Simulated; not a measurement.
**GaAs: stiffness from a series of strains**

```
CELL_PARAMETERS angstrom
0.00000 2.82685 2.82685
2.82685 0.00000 2.82685
2.82685 2.82685 0.00000
ATOMIC_POSITIONS crystal
Ga 0.00000 0.00000 0.00000
As 0.75000 0.75000 0.75000
```

Atom numbers follow the list: Ga1, As2.

The cell is COD entry 9008845, as deposited and not checked against the literature; nothing was relaxed.

The calculation used an electronic-structure code, DFT, PBE, all-electron LAPW, scalar-relativistic.

Numerical set-up: a Γ-centred 11×11×11 k mesh, Fermi–Dirac smearing of 0.05 eV, basis error target 0.5 meV/atom, no spin polarisation.

The strain is applied along the Cartesian axes of the cell as listed (γ is the engineering shear, twice εxy = εyz = εzx). Fractional coordinates are held (clamped ions).

σ is the change of stress from the unstrained cell, whose pressure is 3.29 GPa (positive in compression); in σ tension is positive, so slopes are stress–strain coefficients at that pressure.

Only quantities that a quadratic follows smoothly over the whole series are listed; rougher ones are left out.

```tsv
γ	σxy (GPa)
-0.0300	-2.53
-0.0200	-1.64
0.0000	0.00
0.0100	0.77
0.0200	1.50
0.0300	2.20
```

(1) Fit the series and read off the stiffness at zero strain.

(2) One run, at γ = -0.0100, is withheld. Predict its row.

Answers

(1) Least-squares fits y = p0 + p1 x + p2 x² to the rows give σxy (GPa): p1 = 78.7, p2 = -180. So C44 (clamped ions) = 79 GPa.

(2) The fits give -0.80; the run gave -0.80.

Run times: 7 timed runs behind this (inputs of 2 atoms) took 40 to 60 s of wall time each (median 42 s), on one thread of Arm Neoverse V1 or Intel Xeon 6975P-C (Granite Rapids). Launch command of the longest: `dft run input.yaml --threads 1 --pin off --max-ram 2048MiB --backend cpu --events-out ev --progress --plain --runs-dir out`. The hosts were shared, so the times are rough. The program was a development build.
